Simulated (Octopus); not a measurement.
# HgS (Fm-3m) in Octopus: equation of state, part 2 of 2

Octopus 16.4. Earlier steps stand in the parts before.

### 3 Equation of state, PBEsol, 21.30 Å³/atom (volume scaled by 0.98)

inp reads:

```
CalculationMode = gs
UnitsOutput = eV_Angstrom
PeriodicDimensions = 3
ExperimentalFeatures = yes
PseudopotentialSet = pseudodojo_pbesol
%LatticeParameters
 1*angstrom | 1*angstrom | 1*angstrom
%
%LatticeVectors
 0 | 2.7720344692 | 2.7720344692
 2.7720344692 | 0 | 2.7720344692
 2.7720344692 | 2.7720344692 | 0
%
%ReducedCoordinates
 "Hg" | 0 | 0 | 0
 "S" | 0.5 | 0.5 | 0.5
%
%Spacing
 0.14519440*angstrom | 0.14519440*angstrom | 0.14519440*angstrom
%
DerivativesOrder = 8
%KPointsGrid
 8 | 8 | 8
%
KPointsUseSymmetries = yes
XCFunctional = gga_x_pbe_sol + gga_c_pbe_sol
SmearingFunction = fermi_dirac
Smearing = 0.05*eV
ExtraStates = 6
Eigensolver = chebyshev_filter
ConvRelDens = 3e-7
MaximumIter = 120
```

Potentials or basis: pseudodojo_pbesol (PseudoDojo 0.4, PBEsol).

Command:

```
$ OMP_NUM_THREADS=1 octopus > out.log
```

out.log:

```text
Running octopus

[... 13 lines left out ...]

Input: [AllElectronType = no]
Input: [PseudopotentialSet = pseudodojo_pbesol]
Reading Coordinates from ReducedCoordinates block

****************************** Species *******************************
  Species 'Hg'
    type             : pseudopotential
    file             : 'Hg.upf'
    file format      : UPF2
    valence charge   : 20.0
    atomic number    :  80
    form on file     : kleinman-bylander
    lmax             : 3
    llocal           : -1
    projectors per l : 2
    total projectors : 8
    application form : kleinman-bylander
    orbitals         : 10
    bound orbitals   : 10

  Species 'S'
    type             : pseudopotential
    file             : 'S.upf'
    file format      : UPF2
    valence charge   : 6.0
    atomic number    :  16
    form on file     : kleinman-bylander
    lmax             : 2
    llocal           : -1
    projectors per l : 2
    total projectors : 6
    application form : kleinman-bylander
    orbitals         :  4
    bound orbitals   :  4

**********************************************************************

***************************** Symmetries *****************************
Space group No.  225
International: Fm-3m
[... 311 lines left out ...]
     19      28       20.964546    0.000000   ( 1.5E-01)

Density of states:

----------------------------%----------------------------%------------
----------------------------%----------------------------%%-----------
----------------------------%----------------------------%%-----------
----------------------------%----------------------------%%-----------
----------------------------%----------------------------%%-----------
----------------------------%----------------------------%%-----%-----
----------------------------%----------------------------%%%----%-----
%---------------------------%------------------------%---%%%%---%-%---
%---------------------------%------------------------%---%%%%%%%%%%%%-
%---------------------------%------------------------%---%%%%%%%%%%%%-
                                                            ^

Fermi energy =     4.210104 eV

**********************************************************************

*********************** SCF CYCLE ITER #    2 ************************
 etot  = -4.82722479E+03 abs_ev   =  1.49E+01 rel_ev   =  2.54E-02
 ediff =        1.65E+00 abs_dens =  5.16E-01 rel_dens =  1.99E-02
Matrix vector products: 725
Converged eigenvectors: 0
[... 139 lines left out ...]
*********************** SCF CYCLE ITER #   14 ************************
 etot  = -4.83199868E+03 abs_ev   =  5.51E-06 rel_ev   =  9.32E-09
 ediff =        2.03E-06 abs_dens =  8.11E-07 rel_dens =  3.12E-08
Matrix vector products: 725
Converged eigenvectors: 0

#  State  KPoint  Eigenvalue [eV]  Occupation    Error
      1       1     -109.949675    2.000000   ( 4.7E-08)
      1       2     -109.949672    2.000000   ( 4.6E-08)
      1       3     -109.949671    2.000000   ( 3.2E-08)
      1       4     -109.949667    2.000000   ( 3.1E-08)
      1       5     -109.949665    2.000000   ( 4.5E-08)
      1       6     -109.949665    2.000000   ( 4.4E-08)
      1      10     -109.949661    2.000000   ( 4.7E-08)
      1       7     -109.949660    2.000000   ( 4.4E-08)
[... 23 lines left out ...]
     19      14       17.643331    0.000000   ( 7.1E-03)
     19      10       17.676320    0.000000   ( 2.0E-02)
     19      28       17.851723    0.000000   ( 4.1E-02)
     19      21       17.861891    0.000000   ( 1.2E-02)
     19      26       17.863903    0.000000   ( 1.5E-02)
     19      17       18.006709    0.000000   ( 3.1E-02)
     19      29       18.261111    0.000000   ( 2.6E-02)
     19      24       18.525361    0.000000   ( 3.7E-02)

Density of states:

----------------------------------------------------------%-----------
----------------------------------------------------------%-----------
----------------------------------------------------------%-----------
----------------------------------------------------------%-----------
----------------------------%-----------------------------%-----------
----------------------------%-----------------------------%-----------
----------------------------%-----------------------------%------%----
----------------------------%-----------------------------%------%----
%---------------------------%--------------------------%--%%%%---%-%%-
%---------------------------%--------------------------%--%%%%%%%%%%%-
                                                             ^

Fermi energy =     4.482873 eV

**********************************************************************

Info: SCF converged in   14 iterations

** Warning:
**   Some of the states are not fully converged!

Info: Number of matrix-vector products:      10150
Info: Finished writing information to 'restart/gs'.

Octopus emitted 18 warnings.
```

It took 5.6 min on 1 thread of AMD EPYC 7R43 (Zen 3), shared host; peak memory 0.7 GiB.

Results:

| Quantity | Value |
| --- | --- |
| Free energy | -4832.0073 eV |
| Band gap on the k mesh | none (metal or under the smearing width) |

### 4 Equation of state, PBEsol, 22.17 Å³/atom (volume scaled by 1.02)

inp, as its differences from that of step 3:

```diff
@@ -9,5 +9,5 @@
 %LatticeVectors
- 0 | 2.7720344692 | 2.7720344692
- 2.7720344692 | 0 | 2.7720344692
- 2.7720344692 | 2.7720344692 | 0
+ 0 | 2.809247426 | 2.809247426
+ 2.809247426 | 0 | 2.809247426
+ 2.809247426 | 2.809247426 | 0
 %
@@ -18,3 +18,3 @@
 %Spacing
- 0.14519440*angstrom | 0.14519440*angstrom | 0.14519440*angstrom
+ 0.14714355*angstrom | 0.14714355*angstrom | 0.14714355*angstrom
 %
```

Command:

```
$ OMP_NUM_THREADS=1 octopus > out.log
```

It took 5.7 min on 1 thread of AMD EPYC 7R43 (Zen 3), shared host; peak memory 0.7 GiB.

Results (log left out):

* Free energy: -4831.9559 eV
* Band gap on the k mesh: none (metal or under the smearing width)

### 5 Equation of state, PBEsol, 20.87 Å³/atom (volume scaled by 0.96)

inp, as its differences from that of step 4:

```diff
@@ -9,5 +9,5 @@
 %LatticeVectors
- 0 | 2.809247426 | 2.809247426
- 2.809247426 | 0 | 2.809247426
- 2.809247426 | 2.809247426 | 0
+ 0 | 2.7530473358 | 2.7530473358
+ 2.7530473358 | 0 | 2.7530473358
+ 2.7530473358 | 2.7530473358 | 0
 %
@@ -18,3 +18,3 @@
 %Spacing
- 0.14714355*angstrom | 0.14714355*angstrom | 0.14714355*angstrom
+ 0.14419988*angstrom | 0.14419988*angstrom | 0.14419988*angstrom
 %
@@ -32 +32,6 @@
 MaximumIter = 120
+%Output
+ density | cube
+ elf | cube
+ potential | cube
+%
```

Command:

```
$ OMP_NUM_THREADS=1 octopus > out.log
```

Wall time 5.2 min (1 thread of AMD EPYC 7R43 (Zen 3), shared host); peak memory 0.7 GiB.

It converged, with:

- Free energy: -4832.0240 eV
- Band gap on the k mesh: none (metal or under the smearing width)

### 6 Equation of state, PBEsol, 22.60 Å³/atom (volume scaled by 1.04)

inp, as its differences from that of step 5:

```diff
@@ -9,5 +9,5 @@
 %LatticeVectors
- 0 | 2.7530473358 | 2.7530473358
- 2.7530473358 | 0 | 2.7530473358
- 2.7530473358 | 2.7530473358 | 0
+ 0 | 2.8274898036 | 2.8274898036
+ 2.8274898036 | 0 | 2.8274898036
+ 2.8274898036 | 2.8274898036 | 0
 %
@@ -18,3 +18,3 @@
 %Spacing
- 0.14419988*angstrom | 0.14419988*angstrom | 0.14419988*angstrom
+ 0.14809905*angstrom | 0.14809905*angstrom | 0.14809905*angstrom
 %
```

Potentials or basis: pseudodojo_pbesol (PseudoDojo 0.4, PBEsol).

Command:

```
$ OMP_NUM_THREADS=1 octopus > out.log
```

Run time: 4.9 min. Hardware: 1 thread of AMD EPYC 7R43 (Zen 3), shared host; peak memory 0.69 GiB.

Results (log left out):

| Item | Value |
| --- | --- |
| Free energy | -4831.9230 eV |
| Band gap on the k mesh | none (metal or under the smearing width) |

### 7 Equation of state, PBEsol, 20.43 Å³/atom (volume scaled by 0.94)

inp, as its differences from that of step 6:

```diff
@@ -9,5 +9,5 @@
 %LatticeVectors
- 0 | 2.8274898036 | 2.8274898036
- 2.8274898036 | 0 | 2.8274898036
- 2.8274898036 | 2.8274898036 | 0
+ 0 | 2.7337946267 | 2.7337946267
+ 2.7337946267 | 0 | 2.7337946267
+ 2.7337946267 | 2.7337946267 | 0
 %
@@ -18,3 +18,3 @@
 %Spacing
- 0.14809905*angstrom | 0.14809905*angstrom | 0.14809905*angstrom
+ 0.14319146*angstrom | 0.14319146*angstrom | 0.14319146*angstrom
 %
```

Command:

```
$ OMP_NUM_THREADS=1 octopus > out.log
```

Wall time 7 min (1 thread of AMD EPYC 7R43 (Zen 3), shared host); peak memory 0.69 GiB.

It converged, with:

| Quantity | Value |
| --- | --- |
| Free energy | -4832.0334 eV |
| Band gap on the k mesh | none (metal or under the smearing width) |

### 8 Equation of state, PBEsol, 23.04 Å³/atom (volume scaled by 1.06)

inp, as its differences from that of step 7:

```diff
@@ -9,5 +9,5 @@
 %LatticeVectors
- 0 | 2.7337946267 | 2.7337946267
- 2.7337946267 | 0 | 2.7337946267
- 2.7337946267 | 2.7337946267 | 0
+ 0 | 2.8454997784 | 2.8454997784
+ 2.8454997784 | 0 | 2.8454997784
+ 2.8454997784 | 2.8454997784 | 0
 %
@@ -18,3 +18,3 @@
 %Spacing
- 0.14319146*angstrom | 0.14319146*angstrom | 0.14319146*angstrom
+ 0.14904238*angstrom | 0.14904238*angstrom | 0.14904238*angstrom
 %
@@ -32,6 +32 @@
 MaximumIter = 120
-%Output
- density | cube
- elf | cube
- potential | cube
-%
```

Command:

```
$ OMP_NUM_THREADS=1 octopus > out.log
```

Run time: 5.1 min. Hardware: 1 thread of AMD EPYC 7R43 (Zen 3), shared host; peak memory 0.7 GiB.

Results (log left out):

| Item | Value |
| --- | --- |
| Free energy | -4831.8855 eV |
| Band gap on the k mesh | none (metal or under the smearing width) |

### 9 Equation of state, PBEsol

Potentials or basis: pseudodojo_pbesol (PseudoDojo 0.4, PBEsol).

No new run: the results of the series are fitted here.

Results:

```yaml
Equilibrium_volume: "20.16 Å³/atom (rough: see the caveat)"
Bulk_modulus: 76 GPa (rough)
```

Energy against volume, from the lowest point:
| volume (Å³/atom) | energy (meV/atom) |
| --- | --- |
| 20.431 | 0.00 |
| 20.866 | 4.69 |
| 21.301 | 13.03 |
| 21.736 | 24.30 |
| 22.170 | 38.72 |
| 22.605 | 55.20 |
| 23.040 | 73.94 |

Caveat: the minimum lies near or beyond the end of the volumes run; the number of grid points is fixed, so the spacing changes with the cell, which shifts volumes and moduli.
